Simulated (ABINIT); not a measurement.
Runs of ABINIT 10.8.3 (patched build) on TaSe2. Symmetry: P-3m1, No. 164, trigonal system. Conventional cell: a = 3.510 Å, b = 3.510 Å, c = 6.600 Å, α = 90.00°, β = 90.00°, γ = 120.00°. Ta (site symmetry -3m) is surrounded by 6 Se at 2.60 Å. Se (site symmetry 3m) has 3 Ta at 2.60 Å as nearest neighbours. The cell is a database's computed one.

```tsv
task	level	potentials or basis	cell	k mesh	cutoff (eV)	fine-grid cutoff	cell freedom (optcell)	cutoff smearing ecutsm (Ha)	optimiser (ionmov)	force stop (Ha/bohr)	gap on the mesh (eV)	pressure (GPa)	largest force (eV/Å)
band structure	SCAN	JTH PAW PBE v2.0	as given	9 × 9 × 4	626	1224.51 eV	-	-	-	-	none	-0.9	0.33
band structure	BLYP	JTH PAW PBE v2.0	as given	9 × 9 × 4	626	1224.51 eV	-	-	-	-	none	6.1	(b)
band structure	LDA	JTH PAW PBE v2.0	as given	9 × 9 × 4	626	1224.51 eV	-	-	-	-	none	(c)	0.18
band structure	PBE	SG15 NC PBE v1.2	as given	7 × 7 × 3	707	-	-	-	-	-	none	1.3	0.35
relaxation of cell and atoms	PBEsol	JTH PAW PBE v2.0	relaxed	9 × 9 × 4	517	1034.03 eV	2	0.5	2	0.0002	none	0.0	-
band structure	PBE	PseudoDojo NC SR PBE v0.4.1 standard	as given	7 × 7 × 3	1170	-	-	-	-	-	none	1.3	0.33
band structure	revPBE	JTH PAW PBE v2.0	as given	9 × 9 × 4	626	1224.51 eV	-	-	-	-	none	2.7	(a)
band structure	PBE	JTH PAW PBE v2.0	as given	7 × 7 × 3	517	1034.03 eV	-	-	-	-	none	1.2	0.32
```

Alike in all rows: no spin polarisation; smearing fermi-dirac 0.05 eV.

Problem. Estimate the missing entries.

Solution. (a) 0.36; (b) 0.55; (c) -4.9.

Caveats: spin-orbit coupling is left out, which moves the levels of the heavy elements (some runs); this functional lacks dispersion, which binds the layers, so the pressure and a relaxed spacing across them are unreliable (some runs); the PAW data sets were made with another functional, which shifts forces and pressure a little (some runs).

A k mesh can miss the band edges, and the runs leave out spin-orbit coupling on Se, Ta.

A gap of «none» marks a metal or a gap under the smearing width.

The runs don't all hold the same shells in valence.

Wall times with 3 atoms in the input: revPBE band structure, 2.6 min; LDA band structure, 2.7 min; PBE band structure (3 runs), 85 s to 7.4 min each; BLYP band structure, 2.8 min; SCAN band structure, 8.5 min; PBEsol cell relaxation, 21 min. They ran on one thread of various AMD EPYC and Arm Neoverse processors. Launch command: `abinit run.abi > log 2>&1`. Each time covers all that its run computed. The hosts were shared with other jobs, which can slow a run.
